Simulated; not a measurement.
# Ni3Sn2S2: the cost of one run

Program: an electronic-structure code. Level of theory: reference: DFT r2SCAN+U, plane waves, PAW, scalar-relativistic, collinear spin. These are calculated values, not measurements.

1 further run of the same task is left out (set aside as unsound or not needed).

### Step 1. Starting point

Symmetry: R-3m, No. 166, trigonal system. Conventional cell: a = 5.446 Å, b = 5.446 Å, c = 13.137 Å, α = 90.00°, β = 90.00°, γ = 120.00°. Sn (site symmetry -3m) is surrounded by 6 Ni at 2.70 Å. Around S (site symmetry 3m) lie 3 Ni at 2.21 Å and 1 Sn at 2.82 Å. Sn (site symmetry -3m) is surrounded by 6 Ni at 2.72 Å and 2 S at 2.82 Å. Ni (site symmetry 2/m) has 2 S at 2.21 Å as nearest neighbours.

Structure file:

```cif
data_structure
_symmetry_space_group_name_H-M 'P 1'
_symmetry_Int_Tables_number 1
_cell_length_a 5.3912
_cell_length_b 5.3912
_cell_length_c 5.3912
_cell_angle_alpha 60.680
_cell_angle_beta 60.680
_cell_angle_gamma 60.680
_cell_volume 112.50
loop_
_atom_site_label
_atom_site_type_symbol
_atom_site_fract_x
_atom_site_fract_y
_atom_site_fract_z
_atom_site_occupancy
Sn1 Sn 0.50000 0.50000 0.50000 1
S1 S 0.21500 0.21500 0.21500 1
S2 S 0.78500 0.78500 0.78500 1
Sn2 Sn 0.00000 0.00000 0.00000 1
Ni1 Ni 0.00000 0.50000 0.50000 1
Ni2 Ni 0.50000 0.00000 0.50000 1
Ni3 Ni 0.50000 0.50000 0.00000 1
```

### Step 2. The reference run

input.yaml

```yaml
crystal:
  lattice:
    - [5.39115548, 0.0, 0.0]
    - [2.6399802, 4.70054088, 0.0]
    - [2.6399802, 1.54514866, 4.43932323]
  atoms:
    - { symbol: Sn, position: [0.5, 0.5, 0.5] }
    - { symbol: S, position: [0.215, 0.215, 0.215] }
    - { symbol: S, position: [0.785, 0.785, 0.785] }
    - { symbol: Sn, position: [0.0, 0.0, 0.0] }
    - { symbol: Ni, position: [0.0, 0.5, 0.5] }
    - { symbol: Ni, position: [0.5, 0.0, 0.5] }
    - { symbol: Ni, position: [0.5, 0.5, 0.0] }
kpoints:
  mp_grid: { grid: [4, 4, 4], shift: [0, 0, 0] }
magnetization:
  spin_polarized: true
scf:
  occupations: { method: fermi_dirac }
hamiltonian:
  pseudopotentials: { kind: paw }
  xc: r2scan
  hubbard: { projectors: atomic, sites: [{ species: Ni, l: d, u_eff: 4.05 }] }
basis:
  ecutwfc: 500
output:
  forces: true
  stress: true
  eigenvalues: true
relax:
  max_steps: 40
  cell: {}
```

Launch:

```console
$ dft run input.yaml --threads 1 --pin off --max-ram 2560MiB --backend cpu --events-out ev --progress --plain --runs-dir out
```

**Question.** How long does this run take on 1 thread of an x86-64 CPU, shared host, and how much memory does it need?

About 99 s, with a peak of 0.98 GiB.
